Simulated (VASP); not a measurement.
# HfO2 (Fm-3m) in VASP: a series of runs, part 2 of 2

VASP 6.6.1. The steps go on from the part before.

## 3. Single point, PBEsol

Contents of INCAR:

```
PREC     = Accurate       # precision mode
ENCUT    = 900            # plane-wave cutoff, eV
EDIFF    = 1E-7           # SCF threshold, eV
ISMEAR   = 0              # smearing method
SIGMA    = 0.02           # smearing width, eV
LREAL    = False          # projectors in reciprocal space
LASPH    = True           # aspherical terms in the spheres
NELM     = 100            # most SCF steps
ALGO     = Fast           # electronic algorithm
ISIF     = 2              # what is computed and relaxed
LWAVE    = False          # write WAVECAR
LCHARG   = False          # write CHGCAR
GGA      = PS             # functional
```

Contents of KPOINTS:

```
Automatic mesh
0
Gamma
  8 8 8
```

Contents of POSCAR:

```
HfO2
1.0
    0.0000000000      2.5093900000      2.5093900000
    2.5093900000      0.0000000000      2.5093900000
    2.5093900000      2.5093900000      0.0000000000
Hf O
1 2
Direct
    0.0000000000      0.0000000000      0.0000000000
    0.7500000000      0.7500000000      0.7500000000
    0.2500000000      0.2500000000      0.2500000000
```

Potentials or basis: VASP PAW PBE potentials, release 64 (Hf_pv, O_h).

Launch:

```console
$ cat potpaw_PBE.64/Hf_pv/POTCAR potpaw_PBE.64/O_h/POTCAR > POTCAR
$ mpirun -np 1 vasp_std > vasp.out
```

OUTCAR:

```text
PREC = Accurate
   ENCUT = 900
   EDIFF = 1E-7
   ISMEAR = 0
   LREAL = False
   LASPH = True
   NELM = 100
   ISIF = 2
   GGA = PS

 ion  position               nearest neighbor table
   1  0.000  0.000  0.000-   2 2.17   2 2.17   2 2.17   2 2.17   3 2.17   3 2.17   3 2.17   3 2.17

   2  0.750  0.750  0.750-   1 2.17   1 2.17   1 2.17   1 2.17
   3  0.250  0.250  0.250-   1 2.17   1 2.17   1 2.17   1 2.17

  LATTYP: Found a face centered cubic cell.
 ALAT       =     5.0187800000

  Lattice vectors:

[... 617 lines left out ...]
     13       9.9424      0.00000
     14      12.1245      0.00000
     15      13.2003      0.00000

 [... further k-points ...]
[... 5 lines left out ...]
  --------------------------------------------------------------------------------------
  -------------------------------------------------------------------------------------
  Total       -0.0675884     -0.0675884     -0.0675884     -0.0000000      0.0000000     -0.0000000
  in kB       -3.4264794     -3.4264794     -3.4264794     -0.0000000      0.0000000     -0.0000000
  external PRESSURE =      -3.4264794 kB  Pullay stress =       0.0000000 kB

 VOLUME and BASIS-vectors are now :
 -----------------------------------------------------------------------------
  energy-cutoff  :      900.00
  volume of cell :       31.60
      direct lattice vectors                 reciprocal lattice vectors
     0.000000000  2.509390000  2.509390000    -0.199251611  0.199251611  0.199251611
     2.509390000  0.000000000  2.509390000     0.199251611 -0.199251611  0.199251611
     2.509390000  2.509390000  0.000000000     0.199251611  0.199251611 -0.199251611

 POSITION                                       TOTAL-FORCE (eV/Angst)
 -----------------------------------------------------------------------------------
      0.00000      0.00000      0.00000        -0.000000     -0.000000      0.000000
      3.76408      3.76408      3.76408         0.000000     -0.000000     -0.000000
      1.25469      1.25469      1.25469        -0.000000      0.000000      0.000000
 -----------------------------------------------------------------------------------
    total drift:                                0.000000      0.000000      0.000000

  FREE ENERGIE OF THE ION-ELECTRON SYSTEM (eV)
  ---------------------------------------------------
  free  energy   TOTEN  =       -31.6535018698 eV

  energy  without entropy=      -31.6535018698  energy(sigma->0) =      -31.65350187
```

OSZICAR:

```text
N       E                     dE             d eps       ncg     rms          rms(c)
DAV:   1     0.164427438409E+03    0.16443E+03   -0.17695E+04   870   0.225E+03
DAV:   2    -0.235986254052E+02   -0.18803E+03   -0.18324E+03  1201   0.406E+02
DAV:   3    -0.366243329694E+02   -0.13026E+02   -0.13005E+02   989   0.983E+01
[... 11 lines left out ...]
RMM:  15    -0.316535014620E+02    0.61589E-05   -0.28337E-05  1071   0.418E-02    0.204E-02
RMM:  16    -0.316535019318E+02   -0.46981E-06   -0.60049E-06  1155   0.150E-02    0.308E-03
RMM:  17    -0.316535020876E+02   -0.15589E-06   -0.80780E-07   907   0.645E-03    0.140E-02
RMM:  18    -0.316535019021E+02    0.18558E-06   -0.12474E-07   712   0.275E-03    0.624E-03
RMM:  19    -0.316535018698E+02    0.32292E-07   -0.12526E-07   657   0.238E-03
   1 F= -.31653502E+02 E0= -.31653502E+02  d E =-.174178E-32
```

Wall time 63 s (1 thread of Intel Xeon Platinum 8375C at 2.90GHz (Ice Lake), shared host); peak memory 0.23 GiB.

Results:

- Free energy: -31.6535 eV
- Pressure: -0.3 GPa
- Band gap on the k mesh: 3.75 eV, direct

Caveat: the cutoff is under 1.25 times the usual one of these potentials, so pressure, stress and relaxed cells hold a basis-set (Pulay) error; the PAW data sets were made with another functional, which shifts forces and pressure a little; spin-orbit coupling is left out, which moves the levels of the heavy elements. Expect the measured gap to be larger: semilocal functionals such as PBEsol lack the derivative discontinuity.

## 4. Single point, r2SCAN

Contents of INCAR:

```
PREC     = Accurate       # precision mode
ENCUT    = 520            # plane-wave cutoff, eV
EDIFF    = 1E-7           # SCF threshold, eV
ISMEAR   = 0              # smearing method
SIGMA    = 0.02           # smearing width, eV
LREAL    = False          # projectors in reciprocal space
LASPH    = True           # aspherical terms in the spheres
NELM     = 100            # most SCF steps
ALGO     = Normal         # electronic algorithm
ISIF     = 2              # what is computed and relaxed
LWAVE    = False          # write WAVECAR
LCHARG   = False          # write CHGCAR
METAGGA  = R2SCAN         # meta-GGA
LMIXTAU  = True
```

KPOINTS is that of step 3.

POSCAR is that of step 3.

Potentials or basis: VASP PAW PBE potentials, release 64 (Hf_pv, O).

Launch:

```console
$ cat potpaw_PBE.64/Hf_pv/POTCAR potpaw_PBE.64/O/POTCAR > POTCAR
$ mpirun -np 1 vasp_std > vasp.out
```

It took 1.8 min on 1 thread of Intel Xeon Platinum 8375C at 2.90GHz (Ice Lake), shared host; peak memory 0.17 GiB.

Results (log left out):

- Free energy: -68.5497 eV
- Pressure: 2.5 GPa
- Band gap on the k mesh: 4.38 eV, direct

Levels at points of the mesh, in eV from the valence-band top:
```tsv
k point	band 8	band 9	band 10	band 11	band 12	band 13	band 14	band 15
(0.00, 0.00, 0.00)	-5.63	-0.65	-0.65	-0.65	4.48	4.48	6.72	11.40
(0.50, 0.00, 0.00)	-3.11	-2.88	-1.93	-1.93	5.22	5.22	7.79	9.73
(0.50, 0.50, 0.00)	-3.65	-1.61	-1.61	0.00	4.38	6.18	7.46	8.95
```

Caveat: the PAW data sets were made with another functional, which shifts forces and pressure a little; spin-orbit coupling is left out, which moves the levels of the heavy elements.

## 5. Overview

| level | potentials or basis | cutoff (eV) | smearing | further INCAR settings | gap on the mesh (eV) | pressure (GPa) |
| --- | --- | --- | --- | --- | --- | --- |
| PBEsol | VASP PAW PBE potentials, release 64 (Hf_pv, O) | 520 | gaussian 0.5 eV | ALGO = Fast; EDIFF = 1e-07 | 3.75 | 0.2 |
| PBEsol | VASP PAW PBE potentials, release 64 (Hf_pv, O_h) | 900 | gaussian 0.02 eV | ALGO = Fast; EDIFF = 1e-07 | 3.75 | -0.3 |
| r2SCAN | VASP PAW PBE potentials, release 64 (Hf_pv, O) | 520 | gaussian 0.02 eV | ALGO = Normal; EDIFF = 1e-07 | 4.38 | 2.5 |

Alike in all rows: task single point; no spin polarisation; cell as given; k mesh 8 × 8 × 8.

Caveats: the PAW data sets were made with another functional, which shifts forces and pressure a little; spin-orbit coupling is left out, which moves the levels of the heavy elements; the cutoff is under 1.25 times the usual one of these potentials, so pressure, stress and relaxed cells hold a basis-set (Pulay) error (some runs).

Absolute energies hang on the potentials; compare differences alone.
